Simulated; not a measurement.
**How far is PAW off for NbGa$_{3}$?**

```
CELL_PARAMETERS angstrom
-1.89772 1.89772 4.36537
1.89772 -1.89772 4.36537
1.89772 1.89772 -4.36537
ATOMIC_POSITIONS crystal
Nb 0.00000 0.00000 0.00000
Ga 0.50000 0.50000 0.00000
Ga 0.75000 0.25000 0.50000
Ga 0.25000 0.75000 0.50000
```

Atom numbers follow the list: Nb1, Ga2, Ga3, Ga4.

Structure from Materials Project entry mp-1973 (possibly hypothetical), not relaxed further.

Methods: DFT, LDA, PAW with the program's default frozen-core files, scalar-relativistic; DFT, LDA, all-electron LAPW, scalar-relativistic.

For PAW: a Γ-centred 12×12×12 k mesh, Fermi–Dirac smearing of 0.03 eV, cutoff 420 eV, no spin polarisation; the PAW files were made with PBE, and the program remakes their frozen cores for this functional. LAPW targets a basis error of 1 meV/atom. The runs share mesh, smearing and spin set-up. Plane-wave (PAW) pressures include the program's estimate of the Pulay term.

Stress and pressure are positive in compression.

Levels count from the Fermi level.

PAW results:

| quantity | PAW |
| --- | --- |
| pressure (GPa) | -5.95 |
| stress xx (GPa) | -6.22 |
| stress zz (GPa) | -5.41 |
| highest filled level at Γ (eV) | -0.402 |
| lowest empty level at Γ (eV) | 0.376 |
| highest filled level at X (eV) | -2.308 |
| lowest empty level at X (eV) | 1.353 |
| highest filled level at S (eV) | -0.299 |
| lowest empty level at S (eV) | 0.662 |

(1) What does LAPW (all electrons) give for the same quantities?

## Answers

(1) 
```csv
quantity,LAPW
pressure (GPa),-5.91
stress xx (GPa),-6.18
stress zz (GPa),-5.37
highest filled level at Γ (eV),-0.407
lowest empty level at Γ (eV),0.377
highest filled level at X (eV),-2.309
lowest empty level at X (eV),1.354
highest filled level at S (eV),-0.300
lowest empty level at S (eV),0.660
```

Run times: of two timed runs behind this (inputs of 4 atoms), the shorter needed 37 s of wall time and the longer 2.2 min, on one thread (processor not recorded). Launch command: `dft run input.yaml --threads 1 --pin off --max-ram 4096MiB --backend cpu --events-out ev --progress --plain --runs-dir out`. The program was a development build.
